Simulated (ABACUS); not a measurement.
Runs of ABACUS 3.10.1 on Ag2Au3. The cell holds a slab with vacuum, 5 atoms: a = 2.935 Å, b = 2.935 Å, c = 24.394 Å, α = 90.00°, β = 90.00°, γ = 120.00°. 

```csv
level,gap on the mesh (eV),largest force (eV/Å),work function (eV)
LDA,none,0.30,5.00
PBE,none,0.29,4.51
SOGGA,none,(a),4.64
BLYP,none,(b),4.20
PBEsol,none,(c),-
TPSS,none,0.10,-
```

Alike in all rows: task single point; potentials or basis SG15 ONCV 1.2 PBE, DZP LCAO (the cutoffs set its grid); no spin polarisation; cell as given; k mesh 10 × 10 × 1; cutoff (eV) 1361; smearing fermi-dirac 0.05 eV.

Question: Fill in the values left out.

Answer: (a) 0.17; (b) 0.70; (c) 0.11.

Caveats: the atomic orbitals were generated for these runs and aren't a published set; the basis of atomic orbitals isn't converged, which shifts pressures, moduli and gaps; the potentials were made for another functional, which shifts forces and pressure (some runs); confined orbitals describe the vacuum poorly, which shifts work functions (some runs).

A k mesh can miss the band edges, and the runs leave out spin-orbit coupling on Ag, Au.

A gap of «none» marks a metal or a gap under the smearing width.

Wall time of the runs with 5 atoms in the input: BLYP single point, 60 s; PBEsol single point, 75 s; PBE single point, 79 s; LDA single point, 83 s; SOGGA single point, 84 s; TPSS single point, 4.3 min. They ran on 4 MPI ranks of Intel Xeon Platinum 8259CL (Skylake/Cascade Lake). This isn't a like-for-like benchmark. The hosts were shared, so the times are rough.
